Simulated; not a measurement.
# ZnPt (P4/mmm): relaxation of cell and atoms with PBE

Aim: the relaxation of cell and atoms of ZnPt with PBE.

Program: an electronic-structure code. These are calculated values, not measurements. Logs are shortened: lines on timing, memory, paths and dates and some standing lists are left out, and cuts for length are marked.

## Step 1: The structure

Symmetry: P4/mmm, No. 123, tetragonal system. The conventional cell has a = 2.864 Å, b = 2.864 Å, c = 3.510 Å, α = 90.00°, β = 90.00°, γ = 90.00°. Pt (site symmetry 4/mmm) has 8 Zn at 2.68 Å and 4 Pt at 2.86 Å as nearest neighbours. Zn (site symmetry 4/mmm) has 8 Pt at 2.68 Å and 4 Zn at 2.86 Å as nearest neighbours.

## Step 2: Relaxation of cell and atoms, PBE

File input.yaml:

```yaml
crystal:
  lattice:
    - [2.864, 0.0, 0.0]
    - [0.0, 2.864, 0.0]
    - [0.0, 0.0, 3.51]
  atoms:
    - { symbol: Pt, position: [0.0, 0.0, 0.0] }
    - { symbol: Zn, position: [0.5, 0.5, 0.5] }
hamiltonian:
  xc: pbe
  pseudopotentials: { kind: paw }
kpoints:
  mp_grid: { grid: [9, 9, 8] }
scf:
  occupations: { method: fermi_dirac, width: 0.05 }
output:
  forces: true
  stress: true
  eigenvalues: true
relax:
  f_tol: 0.01
  max_steps: 40
  cell: { stress_tol: 0.05 }
```

Potentials or basis: built-in PAW.

The run is started by

```
$ dft run input.yaml --threads 2 --pin off --max-ram 5632MiB --backend cpu --events-out ev --progress --plain --runs-dir out
```

What it wrote:

```text
Warning: RAYON_NUM_THREADS=2 ignored (pool sized by the plan → 2); use --threads N
Engine: dft, aarch64-unknown-linux-gnu
Pseudopotentials: kind: paw
Pseudopotential: Pt, paw, valence charge 18, recommended cutoff 420 eV (normal), Pt.paw
Pseudopotential: Zn, paw, valence charge 12, recommended cutoff 420 eV (normal), Zn.paw
Functional definition: PBE
  parameter kappa = 0.804
  parameter beta = 0.06672455060314922
  exchange = pbe_x(kappa = kappa, mu = beta*pi^2/3)
  correlation = pbe_c(beta = beta)
Crystal: 2 atoms, lattice volume = 28.791 Å³
Basis set: ecut = 420 eV, 559 PW (Γ), exchange–correlation on 40×40×48 points (8 copies of the dense FFT grid, shifted against one another)
Bands: 19, of which v1, the nominal top of the filled ones, is band 15 counted from 1 (14 counted from 0)
Symmetry: 16 space group operations
Space group: P4/mmm (ITA 123), of the structure as read, at distance tolerance 3.1e-5 Å
k-points: 75 of 648
Non-local potential: Pt, projectors of the file, l = 0: 3, l = 1: 2, l = 2: 2, l = 3: 1
Non-local potential: Zn, projectors of the file, l = 0: 2, l = 1: 2, l = 2: 3, l = 3: 1
PAW form: soft (Blöchl's): semilocal exchange-correlation on the pseudo side does not see the compensation charge
PAW one-centre angular grid: Pt, 590 points (default); XC on 64 Gauss nodes
PAW one-centre angular grid: Zn, 590 points (default); XC on 64 Gauss nodes
Initial density: superposition of atomic densities (neutral atoms: chi_scale 0, normalization atom), corrected by the library's trained network
Initial wavefunctions: pseudopotential atomic-orbital guess
Functional: x = pbe(κ = 0.804, μ = 0.2195149727645171), c = pbe(β = 0.06672455060314922)
SCF iter   1: F=—  HF=-15843.161712 eV  |F-HF|=—  |Δ(HF+E_count)|=         —  Δρ=3.85e-3  dr2=3.62e-3  ethr=1.77e-3  ⟨swp⟩=5.3  Hψ=6173  notcnv=0
preconditioner: auto → none  [metal: Δε(μ)=0.104 eV  Ē_g=11.693 eV  σ=0.050 eV  W_gap=0.46  n_scr=6 (ndim 8)  ℏωp=32.5 eV  f_vac=0.000  D(μ)=0.46/eV (n_scr^D=0)  sad-step TF]
SCF iter   2: F=—  HF=-15843.162626 eV  |F-HF|=—  |Δ(HF+E_count)|=   9.14e-4  Δρ=2.34e-3  dr2=1.90e-3  ethr=1.21e-5  ⟨swp⟩=2.1  Hψ=2510  notcnv=0
SCF iter   3: F=—  HF=-15843.162276 eV  |F-HF|=—  |Δ(HF+E_count)|=   3.49e-4  Δρ=5.44e-4  dr2=4.60e-5  ethr=6.33e-6  ⟨swp⟩=2.0  Hψ=1897  notcnv=0
SCF iter   4: F=—  HF=-15843.162249 eV  |F-HF|=—  |Δ(HF+E_count)|=   2.74e-5  Δρ=2.28e-4  dr2=9.41e-6  ethr=1.53e-7  ⟨swp⟩=2.0  Hψ=2202  notcnv=0
SCF iter   5: F=—  HF=-15843.162245 eV  |F-HF|=—  |Δ(HF+E_count)|=   3.91e-6  Δρ=4.98e-5  dr2=3.17e-7  ethr=3.14e-8  ⟨swp⟩=2.0  Hψ=2081  notcnv=0
SCF iter   6: F=-15843.162245 eV  HF=-15843.162245 eV  |F-HF|=9.30e-10  |Δ(HF+E_count)|=   1.52e-7  Δρ=6.34e-6  dr2=7.80e-9  ethr=3.33e-10  ⟨swp⟩=5.1  Hψ=6202  notcnv=0
SCF 1 converged in 6 iterations: F = -15843.162245 eV  dr2 = 7.80e-9
relax step   1: F+E_penalty+E_count = -15843.16224526 eV  Δ(F+E_penalty+E_count) = +0.000e0 eV  max|allowed force component| = 1.574e-28 eV/Å  Δτ_max = 0.0000 Å  P = +2.557 GPa  Ω = 28.791 Å³  (6 SCF iters, dr2 threshold 1.00e-7 eV, accepted)
[... 48 lines left out ...]
iter 5 did not close the SCF: its close was put off for the readings that it lacked (scf_convergence_deferred on its scf_iter line)
SCF iter   5: F=-15843.165883 eV  HF=-15843.165883 eV  |F-HF|=2.33e-10  |Δ(HF+E_count)|=   9.59e-9  Δρ=5.71e-7  dr2=6.73e-12  ethr=1.00e-12  ⟨swp⟩=1.4  Hψ=1565  notcnv=0
SCF iter   6: F=-15843.165883 eV  HF=-15843.165883 eV  |F-HF|=3.64e-12  |Δ(HF+E_count)|=  2.31e-10  Δρ=2.99e-8  dr2=2.20e-13  ethr=1.00e-12  ⟨swp⟩=4.0  Hψ=6131  notcnv=0
SCF 5 converged in 6 iterations: F = -15843.165883 eV  dr2 = 2.20e-13
relax step   5: F+E_penalty+E_count = -15843.16588292 eV  Δ(F+E_penalty+E_count) = -3.281e-4 eV  max|allowed force component| = 3.106e-30 eV/Å  Δτ_max = 0.0000 Å  P = -0.008 GPa  Ω = 29.189 Å³  stress off target by 2.67e-2 GPa  SCF on the basis re-selected at this cell (its energy is not comparable with the rows above)  (6 SCF iters)
basis re-selected at this cell: Δ(F+E_penalty+E_count) = -3.281e-4 eV, ΔP = -0.004 GPa vs the last step (what re-selecting the basis moved, of the pressure what is left beyond the Pulay correction that the steps carried, after the strain that the cell walked since its last selection, with what the two solves' SCF thresholds leave and, on support functions, any second-order correction that the steps lacked; it is no measure of the basis error at this ecutwfc). This SCF's stress stands 2.67e-2 GPa from its target on what of the cell is left free (relax.cell.stress_tol is 5.00e-2 GPa) and its largest allowed force component is 3.11e-30 eV/Å (relax.f_tol is 1.00e-2 eV/Å): within both
SCF converged after 6 iterations
Free energy (F): -15843.165883 eV
Harris-Foulkes:  -15843.165883 eV  (|F-HF|=3.64e-12)
Internal energy: -15843.162598 eV  (E = F + TS)
E sigma→0 (E₀):  -15843.164241 eV
Entropy (-TS):   -0.003284 eV (-1.642 meV/atom)
Fermi energy:    17.669438 eV
--- Per-component energies (eV) ---
  E_band       = -94.363454
  E_kinetic    = 770.217780
  E_local      = -3030.067151  (includes V_loc(G=0)·N_el)
  E_nonlocal   = 812.568904
  E_hartree    = 1196.458506
  E_xc         = -399.980106
  E_vxc        = -356.176137  (∫ρ·V_xc dr)
  E_paw        = -11280.952869  (= ΣΔE_a)
  E_vpaw       = -683.823701  (= ΣTr[D̂ρ^β])
  E_aug_tail   = -0.000170  (compensation charges beyond the density's cutoff)
  E_ewald      = -3911.407492
  E_smearing   = -0.003284  (= −TS)
  E_closure    = 0.000000  (closes the sum)
  Σ components = -15843.165883   (vs F -15843.165883, Δ=0.00e0)
--- Forces (eV/Å), atoms counted from 1 ---
  atom   1  Pt     0.00000000     0.00000000     0.00000000
  atom   2  Zn     0.00000000     0.00000000     0.00000000
  max |Σ_I F_I| component: 6.41e-30 eV/Å
--- Stress (GPa, compression-positive) ---
        0.000918      -0.000000       0.000000
       -0.000000       0.000918      -0.000000
        0.000000      -0.000000      -0.026669
  P = ⅓ Tr σ = -0.0083 GPa (-0.083 kbar)
--- Band table (eV; the first three rows and the last of 75) ---
  k-point 0: bands = ["-80.5679", "-34.8056", "-34.7363", "-34.7363", "7.3859", "9.9943", "10.0334", "10.7491", "10.7491", "10.9609", "13.1535", "13.7218", "16.1235", "16.1235", "16.6576", "20.2111", "25.8505", "25.8505", "26.4908"]
  k-point 1: bands = ["-80.5678", "-34.8080", "-34.7362", "-34.7362", "7.6144", "10.0474", "10.0718", "10.7627", "10.7627", "10.9677", "13.1110", "13.6461", "15.9784", "15.9784", "16.6474", "19.1211", "26.2907", "26.2907", "27.9699"]
  k-point 2: bands = ["-80.5678", "-34.8139", "-34.7359", "-34.7359", "8.2763", "10.1694", "10.1772", "10.7973", "10.7973", "10.9840", "13.0031", "13.3233", "15.6512", "15.6512", "16.6226", "17.3366", "27.4984", "27.4984", "30.7537"]
  k-point 74: bands = ["-80.5556", "-34.8783", "-34.8781", "-34.7917", "10.3229", "10.4640", "10.4914", "11.0410", "11.1587", "12.2099", "12.5395", "12.7523", "16.3430", "17.4439", "20.4167", "21.3223", "22.2310", "23.1365", "24.6572"]
--- Relaxed structure (4 steps of the walk, 4 accepted, 1 SCFs on fresh bases) ---
  F+E_penalty+E_count = -15843.16588292 eV   max|allowed force component| = 3.106e-30 eV/Å   (the final SCF, on the basis selected at the relaxed cell)
  cell:  # Å, volume = 29.1885 Å³
    - [2.8851631773878577, -2.339586663159079e-33, 5.39904614575172e-34]
    - [-2.339586663159079e-33, 2.8851631773878577, 4.04928460931379e-34]
    - [8.822463673923901e-34, 4.962635816582194e-34, 3.506479312773017]
  atoms:
    - { symbol: Pt, position: [-8.199565622551442e-34, -2.2327825658076974e-36, 1.8218487944368218e-36] }
    - { symbol: Zn, position: [0.5, 0.5, 0.5000000000000001] }
```

It took 5.3 s on 2 threads of Arm Neoverse V2, shared host; peak memory 0.34 GiB.

Results:

```
Free energy                            : -15843.1659 eV
Relaxed volume                         : 14.59 Å³/atom
Relaxed cell                           : a = 2.885 Å, b = 2.885 Å, c = 3.506 Å, α = 90.00°, β = 90.00°, γ = 90.00°
Space group after relaxing (to 0.05 Å) : P4/mmm (No. 123)
Energy gained by relaxing              : 1.8 meV/atom
Ionic steps                            : 5
Pressure after relaxing                : 0.0 GPa
Band gap on the k mesh                 : none (metal or under the smearing width)
```

Step by step:
```csv
step,energy change (eV),largest force (eV/Å),volume (Å³)
1,0.0000,0.0000,28.79
2,-0.0021,0.0000,29.42
3,-0.0033,0.0000,29.20
4,-0.0033,0.0000,29.19
5,-0.0036,0.0000,29.19
```

Final structure:
```
Pt Zn
1.0
     2.88516    0.00000    0.00000
     0.00000    2.88516    0.00000
     0.00000    0.00000    3.50648
Pt Zn
1 1
Direct
  0.00000 0.00000 0.00000
  0.50000 0.50000 0.50000
```

Caveat: the plane-wave basis is chosen anew once the cell has moved, so the energies of steps on either side of that aren't comparable.
